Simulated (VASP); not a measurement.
A run of VASP 6.6.1 is set up as follows.

File INCAR:

```
  ALGO = Normal
  EDIFF = 1E-6
  EDIFFG = -0.005
  ENCUT = 600
  GGA = PE
  IBRION = 2
  ISIF = 3
  ISMEAR = 0
  LASPH = True
  LCHARG = False
  LREAL = False
  LWAVE = False
  NELM = 100
  NSW = 100
  PREC = Accurate
  SIGMA = 0.02
```

The input KPOINTS:

```
k-points
0
Gamma
  9 9 6
```

POSCAR

```
MgZnO2
1.0
    3.3057012125      0.0000000000      0.0000000000
   -1.6528506062      2.8628212273      0.0000000000
    0.0000000000      0.0000000000      5.2091000000
Mg Zn O
1 1 2
Direct
    0.3333333300      0.6666666700      0.4967400000
    0.6666666700      0.3333333300      0.0031840000
    0.3333333300      0.6666666700      0.8827320000
    0.6666666700      0.3333333300      0.3893440000
```

Potentials or basis: VASP PAW PBE potentials, release 64 (Mg, Zn, O).

Command:

```sh
$ cat potpaw_PBE.64/Mg/POTCAR potpaw_PBE.64/Zn/POTCAR potpaw_PBE.64/O/POTCAR > POTCAR
$ mpirun -np 1 vasp_std > vasp.out
```

Question: Predict the relaxed volume.

Answer: 12.26 Å³/atom.

Question: What does it give for the space group after relaxing (to 0.05 Å)?

Answer: P3m1 (No. 156).

Question: Estimate the band gap on the k mesh.

Answer: 1.72 eV, direct.

Question: Predict the relaxed cell.

Answer: a = 3.299 Å, b = 3.299 Å, c = 5.202 Å, α = 90.00°, β = 90.00°, γ = 120.00°.

Forces in eV/Å, atoms in the order of the input:
```
Mg   0.000  0.000  0.003
Zn   0.000  0.000  0.003
O    0.000  0.000 -0.001
O    0.000  0.000 -0.005
```

Caveat: an odd mesh through Γ misses points on the zone boundary, where band edges often lie.

Timing: the PBE cell relaxation behind this (4 atoms in its input) took 1.7 min on one MPI rank of Intel Xeon 6975P-C (Granite Rapids). The host was shared with other jobs, which can slow a run.
